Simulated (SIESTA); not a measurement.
HgS under changes of volume

One of the cells (25.548 Å³/atom); the others are scaled copies at fixed shape and fractional positions:

```xyz
2
Lattice="0.0000 2.9452 2.9452 2.9452 0.0000 2.9452 2.9452 2.9452 0.0000" Properties=species:S:1:pos:R:3 pbc="T T T"
Hg    0.0000    0.0000    0.0000
S     4.4178    4.4178    4.4178
```

Measurements of this composition are mostly on another form, of space group No. 152.

| Quantity | Value |
| --- | --- |
| Program | SIESTA 5.4.2 |
| Functional | PBE |
| Potentials or basis | PseudoDojo 0.4 standard (PBE files) |
| Basis | DZP (energy shift 0.002 Ry) |
| Grid cutoff | 800 Ry |
| Energy shift | 0.002 Ry |
| k mesh | 8 × 8 × 8 |
| Occupations | fermi-dirac, width 0.05 eV |
| Spin | no spin polarisation |

```tsv
volume (Å³/atom)	energy over the lowest point (meV/atom)	pressure (GPa)
23.544	?	?
24.045	78.96	9.1
24.546	53.39	7.3
25.548	17.85	4.2
26.049	6.91	2.8
26.550	0.00	1.6
```

What does the run at 23.544 Å³/atom give?

Energy over the lowest point 110.61 meV/atom; pressure 11.2 GPa.

Worked out: A Birch-Murnaghan fit of order 3 (a polynomial in V^(-2/3)) to the other rows has its minimum at 27.29 Å³/atom, just outside them, with B0 = V·E''(V) = 55 GPa and B' = 4.1. It gives 110.44 meV/atom at 23.544 Å³/atom, against the run's 110.61, and -dE/dV = 11.1 GPa, against 11.2.

Energies are extrapolated to zero smearing.

Caveats: semicore shells carry a single zeta, which can move pressures by several GPa and volumes by a few percent; the basis of atomic orbitals isn't converged, which shifts pressures, moduli and gaps.

Timing: 6 timed runs behind this (PBE single point; inputs of 2 atoms) took 19 to 21 s of wall time each (median 20 s), on one thread of Arm Neoverse V1. Launch command of the longest: `siesta HgS.fdf > HgS.out 2>&1`. The hosts were shared with other jobs.
